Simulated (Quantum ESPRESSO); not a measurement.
# AlP (F-43m) in Quantum ESPRESSO: notebook, part 2 of 3

Quantum ESPRESSO 7.5. The steps go on from the part before.

## Step 4: Dielectric tensor, PBEsol

pw.in reads:

```
&CONTROL
  calculation = 'scf'
  prefix = 'pwscf'
  outdir = './tmp'
  pseudo_dir = './pseudo'
  tprnfor = .true.
  tstress = .true.
  disk_io = 'low'
/
&SYSTEM
  ibrav = 0
  nat = 2
  ntyp = 2
  ecutwfc = 45
  ecutrho = 360
  nbnd = 9
  occupations = 'smearing'
  smearing = 'fd'
  degauss = 0.00367493
/
&ELECTRONS
  conv_thr = 4d-10
  electron_maxstep = 120
  mixing_beta = 0.5
/
ATOMIC_SPECIES
P     30.9738 p_pbesol_v1.5.uspp.F.UPF
Al    26.9815 al_pbesol_v1.uspp.F.UPF
CELL_PARAMETERS angstrom
   0.0000000000    2.7255000000    2.7255000000
   2.7255000000    0.0000000000    2.7255000000
   2.7255000000    2.7255000000    0.0000000000
ATOMIC_POSITIONS angstrom
P      4.0882500000    4.0882500000    4.0882500000
Al     0.0000000000    0.0000000000    0.0000000000
K_POINTS automatic
8 8 8 1 1 1
```

scf2.in reads:

```
&CONTROL
  calculation = 'scf'
  prefix = 'pwscf'
  outdir = './tmp'
  pseudo_dir = './pseudo'
  tprnfor = .true.
  tstress = .true.
  disk_io = 'low'
/
&SYSTEM
  ibrav = 0
  nat = 2
  ntyp = 2
  ecutwfc = 45
  ecutrho = 360
  nbnd = 9
  occupations = 'fixed'
/
&ELECTRONS
  conv_thr = 1d-13
  electron_maxstep = 120
  mixing_beta = 0.5
  startingpot = 'file'
  startingwfc = 'file'
/
ATOMIC_SPECIES
P     30.9738 p_pbesol_v1.5.uspp.F.UPF
Al    26.9815 al_pbesol_v1.uspp.F.UPF
CELL_PARAMETERS angstrom
   0.0000000000    2.7255000000    2.7255000000
   2.7255000000    0.0000000000    2.7255000000
   2.7255000000    2.7255000000    0.0000000000
ATOMIC_POSITIONS angstrom
P      4.0882500000    4.0882500000    4.0882500000
Al     0.0000000000    0.0000000000    0.0000000000
K_POINTS automatic
8 8 8 1 1 1
```

ph.in reads:

```
dielectric of AlP
&INPUTPH
  prefix = 'pwscf'
  outdir = './tmp'
  tr2_ph = 1d-18
  fildyn = 'dyn'
  niter_ph = 90
  alpha_mix(1) = 0.7
  epsil = .true.
  trans = .false.
  zeu = .true.
/
0.0000000000 0.0000000000 0.0000000000
```

Potentials or basis: GBRV 1.5 PBEsol.

Run with:

```sh
OMP_NUM_THREADS=1 pw.x -in pw.in > pw.out
OMP_NUM_THREADS=1 pw.x -in scf2.in > scf2.out
OMP_NUM_THREADS=1 ph.x -in ph.in > ph.out
```

pw.out:

```text
This program is part of the open-source Quantum ESPRESSO suite
     for quantum simulation of materials; please cite
[... 9 lines left out ...]
     --------------------
     sticks:   dense  smooth     PW     G-vecs:    dense   smooth      PW
     Sum        1303     661    211                31283    11113    1989

     Using Slab Decomposition

     bravais-lattice index     =            0
     lattice parameter (alat)  =       7.2838  a.u.
     unit-cell volume          =     273.2531 (a.u.)^3
     number of atoms/cell      =            2
     number of atomic types    =            2
     number of electrons       =         8.00
     number of Kohn-Sham states=            9
     kinetic-energy cutoff     =      45.0000  Ry
     charge density cutoff     =     360.0000  Ry
     scf convergence threshold =      4.0E-10
     mixing beta               =       0.5000
     number of iterations used =            8  plain     mixing
     Exchange-correlation= SLA  PW   PSX  PSC
                           (   1   4  10   8   0   0   0)

     celldm(1)=   7.283834  celldm(2)=   0.000000  celldm(3)=   0.000000
     celldm(4)=   0.000000  celldm(5)=   0.000000  celldm(6)=   0.000000

     crystal axes: (cart. coord. in units of alat)
               a(1) = (   0.000000   0.707107   0.707107 )
               a(2) = (   0.707107   0.000000   0.707107 )
               a(3) = (   0.707107   0.707107   0.000000 )

     reciprocal axes: (cart. coord. in units 2 pi/alat)
               b(1) = ( -0.707107  0.707107  0.707107 )
               b(2) = (  0.707107 -0.707107  0.707107 )
               b(3) = (  0.707107  0.707107 -0.707107 )

     PseudoPot. # 1 for P  read from file:
     p_pbesol_v1.5.uspp.F.UPF
     Pseudo is Ultrasoft + core correction, Zval =  5.0
     Generated by new atomic code, or converted to UPF format
     Using radial grid of  903 points,  6 beta functions with:
                l(1) =   0
                l(2) =   0
                l(3) =   1
                l(4) =   1
                l(5) =   2
                l(6) =   2
     Q(r) pseudized with  8 coefficients,  rinner =    1.300   1.300   1.300
                                                       1.300   1.300

     PseudoPot. # 2 for Al read from file:
     al_pbesol_v1.uspp.F.UPF
     Pseudo is Ultrasoft + core correction, Zval =  3.0
     Generated by new atomic code, or converted to UPF format
     Using radial grid of  893 points,  3 beta functions with:
                l(1) =   0
                l(2) =   1
                l(3) =   2
     Q(r) pseudized with  8 coefficients,  rinner =    0.900   0.900   0.900
                                                       0.900   0.900

     atomic species   valence    mass     pseudopotential
     P                 5.00    30.97380     P ( 1.00)
     Al                3.00    26.98150     Al( 1.00)

     24 Sym. Ops. (no inversion) found

   Cartesian axes

     site n.     atom                  positions (alat units)
         1        P      tau(   1) = (   1.0606602   1.0606602   1.0606602  )
         2        Al     tau(   2) = (   0.0000000   0.0000000   0.0000000  )

     number of k points=    60  Fermi-Dirac smearing, width (Ry)=  0.0037
                       cart. coord. in units 2pi/alat
        k(    1) = (   0.0441942   0.0441942   0.0441942), wk =   0.0078125
        k(    2) = (   0.1325825   0.1325825  -0.0441942), wk =   0.0234375
        k(    3) = (   0.2209709   0.2209709  -0.1325825), wk =   0.0234375
        k(    4) = (   0.3093592   0.3093592  -0.2209709), wk =   0.0234375
        k(    5) = (  -0.3093592  -0.3093592   0.3977476), wk =   0.0234375
        k(    6) = (  -0.2209709  -0.2209709   0.3093592), wk =   0.0234375
[... 52 lines left out ...]
        k(   59) = (   0.3093592   0.3093592   0.3093592), wk =   0.0078125
        k(   60) = (  -0.3093592  -0.3093592   0.9280777), wk =   0.0234375

     Dense  grid:    31283 G-vectors     FFT dimensions: (  45,  45,  45)

     Smooth grid:    11113 G-vectors     FFT dimensions: (  32,  32,  32)

     Initial potential from superposition of free atoms

     starting charge       7.9975, renormalised to       8.0000
     Starting wfcs are    8 randomized atomic wfcs +    1 random wfcs

     Self-consistent Calculation

     iteration #  1     ecut=    45.00 Ry     beta= 0.50
     Davidson diagonalization with overlap
     ethr =  1.00E-02,  avg # of iterations =  6.0

     total energy              =     -22.21552533 Ry
     estimated scf accuracy    <       0.08829155 Ry

     iteration #  2     ecut=    45.00 Ry     beta= 0.50
     Davidson diagonalization with overlap
     ethr =  1.10E-03,  avg # of iterations =  1.4

     total energy              =     -22.22728417 Ry
     estimated scf accuracy    <       0.00667968 Ry

     iteration #  3     ecut=    45.00 Ry     beta= 0.50
     Davidson diagonalization with overlap
     ethr =  8.35E-05,  avg # of iterations =  3.6

     total energy              =     -22.22735862 Ry
     estimated scf accuracy    <       0.00122299 Ry

     iteration #  4     ecut=    45.00 Ry     beta= 0.50
     Davidson diagonalization with overlap
     ethr =  1.53E-05,  avg # of iterations =  2.3

     total energy              =     -22.22741071 Ry
     estimated scf accuracy    <       0.00000882 Ry

     iteration #  5     ecut=    45.00 Ry     beta= 0.50
     Davidson diagonalization with overlap
     c_bands:  1 eigenvalues not converged
     ethr =  1.10E-07,  avg # of iterations =  6.4

     total energy              =     -22.22743352 Ry
     estimated scf accuracy    <       0.00000116 Ry

     iteration #  6     ecut=    45.00 Ry     beta= 0.50
     Davidson diagonalization with overlap
     ethr =  1.45E-08,  avg # of iterations =  3.9

     total energy              =     -22.22743409 Ry
     estimated scf accuracy    <       0.00000004 Ry

     iteration #  7     ecut=    45.00 Ry     beta= 0.50
     Davidson diagonalization with overlap
     ethr =  4.97E-10,  avg # of iterations =  2.8

     total energy              =     -22.22743414 Ry
     estimated scf accuracy    <          2.2E-09 Ry

     iteration #  8     ecut=    45.00 Ry     beta= 0.50
     Davidson diagonalization with overlap
     ethr =  2.75E-11,  avg # of iterations =  2.4

     End of self-consistent calculation

          k = 0.0442 0.0442 0.0442 (  1396 PWs)   bands (ev):

    -6.5275   4.6178   4.9663   4.9663   8.4622   9.5544   9.5778   9.5778
    13.6184

          k = 0.1326 0.1326-0.0442 (  1397 PWs)   bands (ev):

    -6.2966   3.3652   4.4713   4.9091   8.8383   9.7096   9.7749  10.5625
    12.7603

          k = 0.2210 0.2210-0.1326 (  1388 PWs)   bands (ev):

    -5.7620   1.4713   4.1009   4.6179   8.4215  10.0310  10.1386  11.8903
    12.8438

          k = 0.3094 0.3094-0.2210 (  1406 PWs)   bands (ev):

    -5.1030  -0.0682   3.9253   4.3202   8.0878   9.8184   9.9014  13.0770
    14.3807

          k =-0.3094-0.3094 0.3977 (  1395 PWs)   bands (ev):

    -4.8391  -0.5606   3.9661   4.1505   7.9940   9.6141   9.9170  13.2448
    15.4516

          k =-0.2210-0.2210 0.3094 (  1396 PWs)   bands (ev):

    -5.3132   0.3664   4.1675   4.1963   8.1574   9.7268  10.2012  12.5534
    14.1201
[... 86 lines left out ...]
          k = 0.0442-0.4861 0.5745 (  1392 PWs)   bands (ev):

    -4.2265  -0.0619   1.5739   3.0779   7.5971  10.0738  12.5626  13.5304
    14.4063

          k = 0.1326-0.3977 0.4861 (  1393 PWs)   bands (ev):

    -4.5278  -0.1972   2.1689   3.6022   8.3476  10.1952  11.7286  12.6408
    14.0032

          k = 0.2210-0.3094 0.3977 (  1400 PWs)   bands (ev):

    -4.8750  -0.3260   3.5211   4.0779   8.3884   9.4811  10.2876  13.0994
    14.7183

          k =-0.6629 0.0442 0.0442 (  1387 PWs)   bands (ev):

    -4.2199  -0.2896   2.6899   2.8932   6.6050   7.5605  15.3737  15.4111
    16.4230

          k =-0.5745 0.1326-0.0442 (  1387 PWs)   bands (ev):

    -4.4793   0.1212   2.4658   2.9359   7.2697   8.3729  12.9947  14.3436
    15.8331

          k =-0.4861 0.2210-0.1326 (  1394 PWs)   bands (ev):

    -4.7474   0.1550   2.5479   3.4647   8.1109  10.2098  11.0571  12.1104
    15.3365

          k =-0.4861 0.0442 0.0442 (  1395 PWs)   bands (ev):

    -4.9664   0.7842   3.0714   3.2138   7.1620   8.1423  13.2020  13.3703
    15.0930

          k =-0.3977 0.1326-0.0442 (  1393 PWs)   bands (ev):

    -5.3461   1.2844   3.1487   3.6688   8.0939   9.2515  11.1578  12.2299
    14.1282

          k =-0.3094 0.0442 0.0442 (  1377 PWs)   bands (ev):

    -5.8496   2.3891   3.8901   3.9011   8.1644   9.4340  11.2093  11.4742
    12.7440

          k = 0.1326 0.1326 0.1326 (  1387 PWs)   bands (ev):

    -6.1851   2.7658   4.7072   4.7072   8.4774   9.9991   9.9991  10.9056
    13.0986

          k = 0.2210 0.2210 0.0442 (  1377 PWs)   bands (ev):

    -5.8597   2.0175   3.6018   4.7287   9.0936   9.9729  10.1403  11.1854
    12.2436

          k = 0.3094 0.3094-0.0442 (  1393 PWs)   bands (ev):

    -5.2818   0.9199   2.6518   4.3756   8.9882  10.3500  10.6717  11.5211
    12.4080

          k =-0.3094-0.3094 0.5745 (  1391 PWs)   bands (ev):

    -4.7133  -0.1463   2.4827   3.9559   8.4124  10.2322  10.8459  13.0242
    14.1031

          k =-0.2210-0.2210 0.4861 (  1400 PWs)   bands (ev):
[... 99 lines left out ...]
          k =-0.1326-0.3094 0.7513 (  1393 PWs)   bands (ev):

    -4.2675   0.0198   1.5401   2.9092   8.5021  10.6642  11.6623  12.3688
    14.3618

          k =-0.8397 0.2210 0.2210 (  1398 PWs)   bands (ev):

    -4.4570  -0.1541   1.9976   3.5267   7.8042  10.8532  11.8444  12.1007
    14.9717

          k = 0.3094 0.3094 0.3094 (  1401 PWs)   bands (ev):

    -4.9650  -0.4211   4.2488   4.2488   7.7668   9.7841   9.7841  13.1017
    15.6696

          k =-0.3094-0.3094 0.9281 (  1396 PWs)   bands (ev):

    -4.7538  -0.4595   3.2745   4.0444   8.3875   9.6178  10.2855  13.3997
    15.2637

     the Fermi energy is     5.7868 ev

!    total energy              =     -22.22743414 Ry
     estimated scf accuracy    <          2.5E-11 Ry
     smearing contrib. (-TS)   =      -0.00000000 Ry
     internal energy E=F+TS    =     -22.22743414 Ry

     The total energy is F=E-TS. E is the sum of the following terms:
     one-electron contribution =       3.57091710 Ry
     hartree contribution      =       1.81906688 Ry
     xc contribution           =     -10.14870759 Ry
     ewald contribution        =     -17.46871052 Ry

     convergence has been achieved in   8 iterations

     Forces acting on atoms (cartesian axes, Ry/au):

     atom    1 type  1   force =    -0.00000000    0.00000000    0.00000000
     atom    2 type  2   force =     0.00000000   -0.00000000   -0.00000000

     Total force =     0.000000     Total SCF correction =     0.000000

     Computing stress (Cartesian axis) and pressure

          total   stress  (Ry/bohr**3)                   (kbar)     P=        8.08
   0.00005494  -0.00000000  -0.00000000            8.08       -0.00       -0.00
  -0.00000000   0.00005494  -0.00000000           -0.00        8.08       -0.00
  -0.00000000  -0.00000000   0.00005494           -0.00       -0.00        8.08

=------------------------------------------------------------------------------=
   JOB DONE.
=------------------------------------------------------------------------------=
```

It took 65 s on 1 thread of Intel Xeon 6975P-C (Granite Rapids), shared host; peak memory 0.17 GiB.

Results:

- Free energy: -302.4196 eV
- Pressure: 0.8 GPa
- Electronic dielectric tensor (diagonal): 8.32
- Born charges (mean of the diagonal): P -2.22; Al +2.22 e

Levels at points of the mesh, in eV from the valence-band top:
```tsv
k point	band 1	band 2	band 3	band 4	band 5	band 6	band 7	band 8
(0.06, 0.06, 0.06)	-11.49	-0.35	0.00	0.00	3.50	4.59	4.61	4.61
```

Electronic dielectric tensor:
```
8.32 0.00 0.00
0.00 8.32 0.00
0.00 0.00 8.32
```

Born effective charge tensors (e):
atom 1, P
```
-2.22  0.00  0.00
 0.00 -2.22  0.00
 0.00  0.00 -2.22
```
atom 2, Al
```
2.22 0.00 0.00
0.00 2.22 0.00
0.00 0.00 2.22
```

(Continued in part 3 of 3.)
